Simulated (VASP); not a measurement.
# MgO2 (Pa-3) in VASP: notebook, part 2 of 2

VASP 6.6.1.

### Step 3. Relaxation of cell and atoms, PBE+rVV10

INCAR reads:

```
SYSTEM = MgO2
PREC     = Accurate       ! precision mode
ENCUT    = 600            ! plane-wave cutoff, eV
EDIFF    = 1E-7           ! SCF threshold, eV
ISMEAR   = -1             ! smearing method
SIGMA    = 0.05           ! smearing width, eV
LREAL    = .FALSE.        ! projectors in reciprocal space
LASPH    = .TRUE.         ! aspherical terms in the spheres
NELM     = 80             ! most SCF steps
ALGO     = Fast           ! electronic algorithm
ISIF     = 3              ! what is computed and relaxed
LWAVE    = .FALSE.        ! write WAVECAR
LCHARG   = .FALSE.        ! write CHGCAR
GGA      = PE             ! functional
LUSE_VDW = .TRUE.       
IVDW_NL  = 2            
BPARAM   = 10.0         
CPARAM   = 0.0093       
IBRION   = 2              ! ionic algorithm
NSW      = 60             ! ionic steps
EDIFFG   = -0.01          ! ionic threshold
```

KPOINTS reads:

```
Automatic mesh
0
G
  6 6 6
  0 0 0
```

POSCAR reads:

```
MgO2
1.0
    4.8286124700      0.0000000000      0.0000000000
    0.0000000000      4.8286124700      0.0000000000
    0.0000000000      0.0000000000      4.8286124700
Mg O
4 8
Direct
    0.0000000000      0.0000000000      0.0000000000
    0.5000000000      0.0000000000      0.5000000000
    0.5000000000      0.5000000000      0.0000000000
    0.0000000000      0.5000000000      0.5000000000
    0.5894244400      0.9105755600      0.0894244400
    0.9105755600      0.0894244400      0.5894244400
    0.0894244400      0.5894244400      0.9105755600
    0.4105755600      0.4105755600      0.4105755600
    0.5894244400      0.5894244400      0.5894244400
    0.9105755600      0.4105755600      0.0894244400
    0.0894244400      0.9105755600      0.4105755600
    0.4105755600      0.0894244400      0.9105755600
```

Potentials or basis: VASP PAW PBE potentials, release 64 (Mg, O).

Launch:

```bash
$ cat potpaw_PBE.64/Mg/POTCAR potpaw_PBE.64/O/POTCAR > POTCAR
$ mpirun -np 1 vasp_std > vasp.out
```

OUTCAR:

```text
SYSTEM = MgO2
   PREC = Accurate
   ENCUT = 600
   EDIFF = 1E-7
   ISMEAR = -1
   LREAL = .FALSE.
   LASPH = .TRUE.
   NELM = 80
   ISIF = 3
   GGA = PE
   IVDW_NL = 2
   BPARAM = 10.0
   IBRION = 2
   NSW = 60
   EDIFFG = -0.01

 ion  position               nearest neighbor table
   1  0.000  0.000  0.000-   5 2.07   6 2.07   7 2.07  10 2.07  11 2.07  12 2.07   2 3.41   3 3.41
                             4 3.41   2 3.41   4 3.41   3 3.41   4 3.41   4 3.41   2 3.41   3 3.41
   2  0.500  0.000  0.500-   5 2.07   6 2.07   8 2.07   9 2.07  11 2.07  12 2.07   1 3.41   3 3.41
                             4 3.41   1 3.41   3 3.41   3 3.41   4 3.41   3 3.41   1 3.41   4 3.41
   3  0.500  0.500  0.000-   5 2.07   7 2.07   8 2.07   9 2.07  10 2.07  12 2.07   1 3.41   2 3.41
                             4 3.41   2 3.41   4 3.41   1 3.41   2 3.41   2 3.41   1 3.41   4 3.41
   4  0.000  0.500  0.500-   6 2.07   7 2.07   8 2.07   9 2.07  10 2.07  11 2.07   1 3.41   2 3.41
                             3 3.41   1 3.41   3 3.41   1 3.41   2 3.41   1 3.41   2 3.41   3 3.41
   5  0.589  0.911  0.089-  12 1.50   2 2.07   3 2.07   1 2.07
   6  0.911  0.089  0.589-  11 1.50   2 2.07   4 2.07   1 2.07
   7  0.089  0.589  0.911-  10 1.50   3 2.07   4 2.07   1 2.07
   8  0.411  0.411  0.411-   9 1.50   3 2.07   4 2.07   2 2.07
   9  0.589  0.589  0.589-   8 1.50   3 2.07   4 2.07   2 2.07
  10  0.911  0.411  0.089-   7 1.50   3 2.07   4 2.07   1 2.07
  11  0.089  0.911  0.411-   6 1.50   2 2.07   4 2.07   1 2.07
  12  0.411  0.089  0.911-   5 1.50   2 2.07   3 2.07   1 2.07

  LATTYP: Found a simple cubic cell.
 ALAT       =     4.8286124700

[... 201 lines left out ...]
  ext. energy  EPLUGINS =         0.00000000
  ---------------------------------------------------
  free energy    TOTEN  =       -63.90340596 eV

  energy without entropy =      -63.90340596  energy(sigma->0) =      -63.90340596

------------------------ aborting loop because EDIFF is reached ----------------------------------------

  FORCE on cell =-STRESS in cart. coord.  units (eV):
  Direction    XX          YY          ZZ          XY          YZ          ZX
  --------------------------------------------------------------------------------------
  -------------------------------------------------------------------------------------
  Total        2.5295354      2.5295354      2.5295354      0.0000000      0.0000000      0.0000000
  in kB       35.9984909     35.9984909     35.9984909      0.0000000      0.0000000      0.0000000
  external PRESSURE =      35.9984909 kB  Pullay stress =       0.0000000 kB
[... 171 lines left out ...]
--------------------------------------- Ionic step        5  -------------------------------------------

 number of electron      55.9999966 magnetization

 Free energy of the ion-electron system (eV)
  ---------------------------------------------------
  ext. energy  EPLUGINS =         0.00000000
  ---------------------------------------------------
  free energy    TOTEN  =       -63.93377920 eV

  energy without entropy =      -63.93377920  energy(sigma->0) =      -63.93377920

 E-fermi :   3.8549     XC(G=0): -10.7380

 val. band max:        2.7317700124   @ k =   0.0000   0.0000   0.0000
 cond. band min:       6.5317553270   @ k =   0.3333   0.1667   0.1667
 fundamental gap:      3.7999853146
 Fermi energy:         3.8549034121

 k-point     1 :       0.0000    0.0000    0.0000
  band No.  band energies     occupation
      1     -18.2165      2.00000
      2     -17.4411      2.00000
      3     -17.4411      2.00000
      4     -17.4411      2.00000
      5     -11.9940      2.00000
      6     -11.9940      2.00000
[... 940 lines left out ...]
  FREE ENERGIE OF THE ION-ELECTRON SYSTEM (eV)
  ---------------------------------------------------
  free  energy   TOTEN  =       -63.9337792013 eV

  energy  without entropy=      -63.9337792013  energy(sigma->0) =      -63.93377920

 reached required accuracy - stopping structural energy minimisation
```

Run time: 7.2 min. Hardware: 1 thread of Intel Xeon 6975P-C (Granite Rapids), shared host; peak memory 0.54 GiB.

What came out:

* Free energy: -63.9338 eV
* Relaxed volume: 9.61 Å³/atom
* Relaxed cell: a = 4.868 Å, b = 4.868 Å, c = 4.868 Å, α = 90.00°, β = 90.00°, γ = 90.00°
* Space group after relaxing (to 0.05 Å): Pa-3 (No. 205)
* Energy gained by relaxing: 2.5 meV/atom
* Ionic steps: 5
* Pressure after relaxing: 0.0 GPa
* Band gap on the k mesh: 3.80 eV, indirect (least direct gap 3.92 eV)

The path:
| step | energy change (eV) | largest force (eV/Å) | pressure (GPa) | volume (Å³) |
| --- | --- | --- | --- | --- |
| 1 | 0.0000 | 0.1193 | 3.60 | 112.58 |
| 2 | -0.0187 | 0.3253 | -1.27 | 116.05 |
| 3 | -0.0264 | 0.1764 | 0.36 | 114.81 |
| 4 | -0.0293 | 0.0909 | -0.18 | 115.66 |
| 5 | -0.0304 | 0.0003 | -0.01 | 115.38 |

Final structure:
```
CELL_PARAMETERS angstrom
4.86825 0.00000 0.00000
0.00000 4.86825 0.00000
0.00000 0.00000 4.86825
ATOMIC_POSITIONS crystal
Mg 0.00000 0.00000 0.00000
Mg 0.50000 0.00000 0.50000
Mg 0.50000 0.50000 0.00000
Mg 0.00000 0.50000 0.50000
O 0.58931 0.91069 0.08931
O 0.91069 0.08931 0.58931
O 0.08931 0.58931 0.91069
O 0.41069 0.41069 0.41069
O 0.58931 0.58931 0.58931
O 0.91069 0.41069 0.08931
O 0.08931 0.91069 0.41069
O 0.41069 0.08931 0.91069
```

Levels at points of the mesh, in eV from the valence-band top:
| k point | band 25 | band 26 | band 27 | band 28 | band 29 | band 30 | band 31 | band 32 |
| --- | --- | --- | --- | --- | --- | --- | --- | --- |
| (0.00, 0.00, 0.00) | -0.47 | -0.47 | 0.00 | 0.00 | 4.42 | 4.42 | 4.42 | 4.44 |
| (0.50, 0.00, 0.00) | -0.70 | -0.70 | -0.12 | -0.12 | 3.86 | 3.86 | 4.30 | 4.30 |
| (0.50, 0.50, 0.00) | -0.48 | -0.48 | -0.48 | -0.48 | 4.07 | 4.07 | 4.07 | 4.07 |
| (0.50, 0.50, 0.50) | -0.55 | -0.55 | -0.55 | -0.55 | 4.36 | 4.36 | 4.36 | 4.36 |

### Step 4. Relaxation of cell and atoms, PBE+TS

INCAR reads:

```
PREC     = Accurate       # precision mode
ENCUT    = 600            # plane-wave cutoff, eV
EDIFF    = 1E-6           # SCF threshold, eV
ISMEAR   = -1             # smearing method
SIGMA    = 0.05           # smearing width, eV
LREAL    = False          # projectors in reciprocal space
LASPH    = True           # aspherical terms in the spheres
NELM     = 80             # most SCF steps
ALGO     = Fast           # electronic algorithm
ISIF     = 3              # what is computed and relaxed
LWAVE    = False          # write WAVECAR
LCHARG   = False          # write CHGCAR
GGA      = PE             # functional
IVDW     = 2              # dispersion correction
IBRION   = 2              # ionic algorithm
NSW      = 40             # ionic steps
EDIFFG   = -0.01          # ionic threshold
```

KPOINTS reads:

```
Automatic mesh
0
Gamma
  6 6 6
```

POSCAR is that of step 3.

Launch:

```bash
$ cat potpaw_PBE.64/Mg/POTCAR potpaw_PBE.64/O/POTCAR > POTCAR
$ mpirun -np 1 vasp_std > vasp.out
```

Run time: 4.7 min. Hardware: 1 thread of Intel Xeon 6975P-C (Granite Rapids), shared host; peak memory 0.31 GiB.

Results (log left out):

```yaml
Free_energy: -68.5754 eV
Relaxed_volume: 9.49 Å³/atom
Relaxed_cell: a = 4.847 Å, b = 4.847 Å, c = 4.847 Å, α = 90.00°, β = 90.00°, γ = 90.00°
Space_group_after_relaxing_to_0.05_Å: Pa-3 (No. 205)
Energy_gained_by_relaxing: 0.4 meV/atom
Ionic_steps: 7
Pressure_after_relaxing: 0.0 GPa
Band_gap_on_the_k_mesh: 3.90 eV, indirect (least direct gap 4.02 eV)
Hirshfeld_charges: Mg +0.33; O -0.17 e
Dispersion_energy_per_atom: -0.193 eV
```

The path:
```tsv
step	energy change (eV)	largest force (eV/Å)	pressure (GPa)	volume (Å³)
1	0.0000	0.0404	1.54	112.58
2	-0.0038	0.1327	-0.45	114.06
3	-0.0049	0.0786	0.20	113.58
4	-0.0049	0.0829	0.13	113.62
5	-0.0044	0.0525	-0.10	114.01
6	-0.0051	0.0403	0.07	113.74
7	-0.0051	0.0001	-0.04	113.86
```

Final structure:
```yaml
crystal:
  lattice:
    - [4.84678, 0.00000, 0.00000]
    - [0.00000, 4.84678, 0.00000]
    - [0.00000, 0.00000, 4.84678]
  atoms:
    - { symbol: Mg, position: [0.00000, 0.00000, 0.00000] }
    - { symbol: Mg, position: [0.50000, 0.00000, 0.50000] }
    - { symbol: Mg, position: [0.50000, 0.50000, 0.00000] }
    - { symbol: Mg, position: [0.00000, 0.50000, 0.50000] }
    - { symbol: O, position: [0.58934, 0.91066, 0.08934] }
    - { symbol: O, position: [0.91066, 0.08934, 0.58934] }
    - { symbol: O, position: [0.08934, 0.58934, 0.91066] }
    - { symbol: O, position: [0.41066, 0.41066, 0.41066] }
    - { symbol: O, position: [0.58934, 0.58934, 0.58934] }
    - { symbol: O, position: [0.91066, 0.41066, 0.08934] }
    - { symbol: O, position: [0.08934, 0.91066, 0.41066] }
    - { symbol: O, position: [0.41066, 0.08934, 0.91066] }
```

Levels at points of the mesh, in eV from the valence-band top:
```csv
k point,band 24,band 25,band 26,band 27,band 28,band 29,band 30,band 31,band 32,band 33
"(0.00, 0.00, 0.00)",-0.48,-0.48,-0.48,0.00,0.00,4.52,4.52,4.52,4.52,6.47
"(0.50, 0.00, 0.00)",-0.86,-0.70,-0.70,-0.12,-0.12,3.96,3.96,4.39,4.39,8.76
"(0.50, 0.50, 0.00)",-0.67,-0.48,-0.48,-0.48,-0.48,4.17,4.17,4.17,4.17,9.55
"(0.50, 0.50, 0.50)",-0.73,-0.56,-0.56,-0.56,-0.56,4.45,4.45,4.45,4.45,9.46
```

A k mesh can miss the band edges. Expect the measured gap to be larger: semilocal functionals such as PBE lack the derivative discontinuity.

### Step 5. Relaxation of cell and atoms, PBEsol+D3

INCAR reads:

```
  PREC = Accurate
  ENCUT = 600
  EDIFF = 1E-6
  ISMEAR = -1
  SIGMA = 0.05
  LREAL = F
  LASPH = T
  NELM = 80
  ALGO = Fast
  ISIF = 3
  LWAVE = F
  LCHARG = F
  GGA = PS
  IVDW = 11
  IBRION = 2
  NSW = 60
  EDIFFG = -0.01
```

KPOINTS reads:

```
regular mesh
0
Gamma
  6 6 6
```

POSCAR is that of step 4.

Launch:

```bash
$ cat potpaw_PBE.64/Mg/POTCAR potpaw_PBE.64/O/POTCAR > POTCAR
$ mpirun -np 1 vasp_std > vasp.out
```

Run time: 3.4 min. Hardware: 1 thread of Intel Xeon 6975P-C (Granite Rapids), shared host; peak memory 0.31 GiB.

It converged, with:

```
Free energy                            : -71.1953 eV
Relaxed volume                         : 9.31 Å³/atom
Relaxed cell                           : a = 4.816 Å, b = 4.816 Å, c = 4.816 Å, α = 90.00°, β = 90.00°, γ = 90.00°
Space group after relaxing (to 0.05 Å) : Pa-3 (No. 205)
Energy gained by relaxing              : 0.4 meV/atom
Ionic steps                            : 4
Pressure after relaxing                : 0.0 GPa
Largest force after relaxing           : 0.005 eV/Å
Band gap on the k mesh                 : 3.94 eV, indirect (least direct gap 4.06 eV)
Dispersion energy per atom             : -0.116 eV
```

Forces on the atoms (eV/Å):
```
Mg   0.000  0.000  0.000
Mg   0.000  0.000  0.000
Mg   0.000  0.000  0.000
Mg   0.000  0.000  0.000
O   -0.003  0.003 -0.003
O    0.003 -0.003 -0.003
O   -0.003 -0.003  0.003
O    0.003  0.003  0.003
O   -0.003 -0.003 -0.003
O    0.003  0.003 -0.003
O   -0.003  0.003  0.003
O    0.003 -0.003  0.003
```

Step by step:
```tsv
step	energy change (eV)	largest force (eV/Å)	pressure (GPa)	volume (Å³)
1	0.0000	0.1765	-1.34	112.58
2	0.0037	0.3274	1.14	111.30
3	-0.0050	0.0349	-0.32	112.02
4	-0.0054	0.0046	0.04	111.71
```

Final structure:
```xyz
12
Lattice="4.8161 0.0000 0.0000 0.0000 4.8161 0.0000 0.0000 0.0000 4.8161" Properties=species:S:1:pos:R:3 pbc="T T T"
Mg    0.0000    0.0000    0.0000
Mg    2.4081    0.0000    2.4081
Mg    2.4081    2.4081    0.0000
Mg    0.0000    2.4081    2.4081
O     2.8373    4.3869    0.4292
O     4.3869    0.4292    2.8373
O     0.4292    2.8373    4.3869
O     1.9788    1.9788    1.9788
O     2.8373    2.8373    2.8373
O     4.3869    1.9788    0.4292
O     0.4292    4.3869    1.9788
O     1.9788    0.4292    4.3869
```

Levels at points of the mesh, in eV from the valence-band top:
```csv
k point,band 25,band 26,band 27,band 28,band 29,band 30,band 31,band 32
"(0.00, 0.00, 0.00)",-0.51,-0.51,0.00,0.00,4.58,4.60,4.60,4.60
"(0.50, 0.00, 0.00)",-0.74,-0.74,-0.12,-0.12,4.00,4.00,4.45,4.45
"(0.50, 0.50, 0.00)",-0.50,-0.50,-0.50,-0.50,4.21,4.21,4.21,4.21
"(0.50, 0.50, 0.50)",-0.57,-0.57,-0.57,-0.57,4.52,4.52,4.52,4.52
```

Caveat: the PAW data sets were made with another functional, which shifts forces and pressure a little.

### Step 6. Relaxation of cell and atoms, PBEsol+D3(BJ)

INCAR reads:

```
PREC     = Accurate       # precision mode
ENCUT    = 600            # plane-wave cutoff, eV
EDIFF    = 1E-6           # SCF threshold, eV
ISMEAR   = -1             # smearing method
SIGMA    = 0.05           # smearing width, eV
LREAL    = F              # projectors in reciprocal space
LASPH    = T              # aspherical terms in the spheres
NELM     = 100            # most SCF steps
ALGO     = Normal         # electronic algorithm
ISIF     = 3              # what is computed and relaxed
LWAVE    = F              # write WAVECAR
LCHARG   = F              # write CHGCAR
GGA      = PS             # functional
IVDW     = 12             # dispersion correction
IBRION   = 2              # ionic algorithm
NSW      = 40             # ionic steps
EDIFFG   = -0.005         # ionic threshold
```

KPOINTS reads:

```
Automatic mesh
0
Gamma
  6 6 6
```

POSCAR is that of step 5.

Potentials or basis: VASP PAW PBE potentials, release 64 (Mg, O).

Launch:

```bash
$ cat potpaw_PBE.64/Mg/POTCAR potpaw_PBE.64/O/POTCAR > POTCAR
$ mpirun -np 1 vasp_std > vasp.out
```

Run time: 3.6 min. Hardware: 1 thread of Intel Xeon 6975P-C (Granite Rapids), shared host; peak memory 0.3 GiB.

Results (log left out):

```yaml
Free_energy: -71.7119 eV
Relaxed_volume: 9.23 Å³/atom
Relaxed_cell: a = 4.802 Å, b = 4.802 Å, c = 4.802 Å, α = 90.00°, β = 90.00°, γ = 90.00°
Space_group_after_relaxing_to_0.05_Å: Pa-3 (No. 205)
Energy_gained_by_relaxing: 1.4 meV/atom
Ionic_steps: 5
Pressure_after_relaxing: 0.0 GPa
Band_gap_on_the_k_mesh: 3.97 eV, indirect (least direct gap 4.10 eV)
Dispersion_energy_per_atom: -0.160 eV
```

Forces on the atoms (eV/Å):
```
Mg   0.000  0.000  0.000
Mg   0.000  0.000  0.000
Mg   0.000  0.000  0.000
Mg   0.000  0.000  0.000
O   -0.001  0.001 -0.001
O    0.001 -0.001 -0.001
O   -0.001 -0.001  0.001
O    0.001  0.001  0.001
O   -0.001 -0.001 -0.001
O    0.001  0.001 -0.001
O   -0.001  0.001  0.001
O    0.001 -0.001  0.001
```

The path:
```tsv
step	energy change (eV)	largest force (eV/Å)	pressure (GPa)	volume (Å³)
1	0.0000	0.1890	-2.66	112.58
2	-0.0007	0.4393	1.60	110.06
3	-0.0145	0.1169	-0.55	111.29
4	-0.0167	0.0375	0.16	110.55
5	-0.0170	0.0022	-0.02	110.72
```

Final structure:
```
Mg O
1.0
     4.80178    0.00000    0.00000
     0.00000    4.80178    0.00000
     0.00000    0.00000    4.80178
Mg O
4 8
Direct
  0.00000 0.00000 0.00000
  0.50000 0.00000 0.50000
  0.50000 0.50000 0.00000
  0.00000 0.50000 0.50000
  0.58925 0.91075 0.08925
  0.91075 0.08925 0.58925
  0.08925 0.58925 0.91075
  0.41075 0.41075 0.41075
  0.58925 0.58925 0.58925
  0.91075 0.41075 0.08925
  0.08925 0.91075 0.41075
  0.41075 0.08925 0.91075
```

Levels at points of the mesh, in eV from the valence-band top:
| k point | band 24 | band 25 | band 26 | band 27 | band 28 | band 29 | band 30 | band 31 | band 32 | band 33 |
| --- | --- | --- | --- | --- | --- | --- | --- | --- | --- | --- |
| (0.00, 0.00, 0.00) | -0.52 | -0.52 | -0.52 | 0.00 | 0.00 | 4.60 | 4.64 | 4.64 | 4.64 | 6.57 |
| (0.50, 0.00, 0.00) | -0.89 | -0.75 | -0.75 | -0.13 | -0.13 | 4.03 | 4.03 | 4.48 | 4.48 | 8.88 |
| (0.50, 0.50, 0.00) | -0.70 | -0.50 | -0.50 | -0.50 | -0.50 | 4.25 | 4.25 | 4.25 | 4.25 | 9.60 |
| (0.50, 0.50, 0.50) | -0.76 | -0.58 | -0.58 | -0.58 | -0.58 | 4.56 | 4.56 | 4.56 | 4.56 | 9.42 |

Caveat: the PAW data sets were made with another functional, which shifts forces and pressure a little.

### Step 7. The reference run

An earlier run on the cell as given: functional PBEsol; potentials or basis VASP PAW PBE potentials, release 64 (Mg, O); cutoff 520 eV; k mesh 6 × 6 × 6; occupations fermi-dirac, width 0.05 eV; no spin polarisation.

* Pressure: 0.3 GPa
* Largest force: 0.176 eV/Å
* Band gap on the k mesh: 3.85 eV, indirect (least direct gap 3.98 eV)

### Step 8. The runs side by side

| task | level | cell | cutoff (eV) | ladder | gap on the mesh (eV) | pressure (GPa) | relaxed volume (Å³/atom) |
| --- | --- | --- | --- | --- | --- | --- | --- |
| relaxation of cell and atoms | PBE+D4 | relaxed | 600 | - | 3.86 | 0.0 | 9.55 |
| relaxation of cell and atoms | PBE+rVV10 | relaxed | 600 | - | 3.80 | 0.0 | 9.61 |
| relaxation of cell and atoms | PBE+TS | relaxed | 600 | - | 3.90 | 0.0 | 9.49 |
| relaxation of cell and atoms | PBEsol+D3 | relaxed | 600 | - | 3.94 | 0.0 | 9.31 |
| relaxation of cell and atoms | PBEsol+D3(BJ) | relaxed | 600 | - | 3.97 | 0.0 | 9.23 |
| single point | PBEsol | as given | 520 | free | 3.85 | 0.3 | - |

Alike in all rows: potentials or basis VASP PAW PBE potentials, release 64 (Mg, O); no spin polarisation; k mesh 6 × 6 × 6; smearing fermi-dirac 0.05 eV.

Caveats: the PAW data sets were made with another functional, which shifts forces and pressure a little (some runs).

Absolute energies hang on the potentials; compare differences alone.
